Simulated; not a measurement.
A run of the program:

Contents of input:

```
crystal:
  lattice:
    - [2.783046805, 0.0, 0.0]
    - [-1.3915234025, 2.4101892331, 0.0]
    - [0.0, 0.0, 4.79510668]
  atoms:
    - { symbol: Pt, position: [0.6666666667, 0.3333333333, 0.0] }
    - { symbol: Ag, position: [0.0, 0.0, 0.5] }
hamiltonian:
  xc: b3lyp
  pseudopotentials: { kind: paw }
kpoints:
  mp_grid: { grid: [6, 6, 3] }
scf:
  occupations: { method: fermi_dirac, width: 0.05 }
output:
  forces: true
  stress: true
  eigenvalues: true
relax:
  f_tol: 0.01
  max_steps: 40
  cell: { stress_tol: 0.05 }
```

Hardware: 1 × NVIDIA H100 80GB HBM3 with 2 threads of AMD EPYC 7R13 Processor (Zen 3) (shared host).

Q: How long does it take, and how much memory?

A: It took 32 s on 1 × NVIDIA H100 80GB HBM3 with 2 threads of AMD EPYC 7R13 Processor (Zen 3), on a shared host, peak memory 2 GiB. Counts: scf iterations 117, plane waves 677, k points 14, bands 23, ion steps 6.
